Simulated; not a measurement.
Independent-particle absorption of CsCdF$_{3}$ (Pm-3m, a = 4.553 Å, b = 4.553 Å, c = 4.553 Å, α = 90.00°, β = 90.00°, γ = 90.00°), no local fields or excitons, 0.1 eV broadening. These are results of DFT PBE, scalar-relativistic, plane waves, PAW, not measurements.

Cutoff 420 eV; k points 6×6×6 on the computed 5-atom cell (Γ-centred); Gaussian smearing, width 0.02 eV; no spin polarisation. The spectrum is summed on a 9×9×9 mesh.

```
CELL_PARAMETERS angstrom
4.55316 0.00000 0.00000
0.00000 4.55316 0.00000
0.00000 0.00000 4.55316
ATOMIC_POSITIONS crystal
Cs 0.00000 0.00000 0.00000
Cd 0.50000 0.50000 0.50000
F 0.00000 0.50000 0.50000
F 0.50000 0.00000 0.50000
F 0.50000 0.50000 0.00000
```

(photon energy (eV), ε2,zz): (0.0, 0.00), (0.4, 0.00), (0.8, 0.00), (1.2, 0.00), (1.6, 0.00), (2.0, 0.00), (2.4, 0.00), (2.8, 0.00), (3.2, 0.00), (3.6, 0.00), (4.0, 0.00), (4.4, 0.31), (4.8, 0.51), (5.2, 0.64), (5.6, 0.81), (6.0, 1.46), (6.4, 2.16), (6.8, 1.09), (7.2, 1.35), (7.6, 0.91), (8.0, 0.81), (8.4, 0.82), (8.8, 1.47), (9.2, 1.97), (9.6, 1.92), (10.0, 1.07), (10.4, 0.89), (10.8, 1.03), (11.2, 1.87), (11.6, 1.98), (12.0, 1.83), (12.4, 1.81), (12.8, 3.67), (13.2, 4.13), (13.6, 2.76), (14.0, 3.04)

The strongest peak lies near 13.0 eV. ε∞ (xx, yy, zz) = 2.8, 2.8, 2.8.

Symmetry holds off the tilts and polar distortions that many cubic perovskites undergo.

Cost: 1 run of about 0.84 core-minutes, on Intel Xeon Platinum 8488C (Sapphire Rapids) (shared hosts).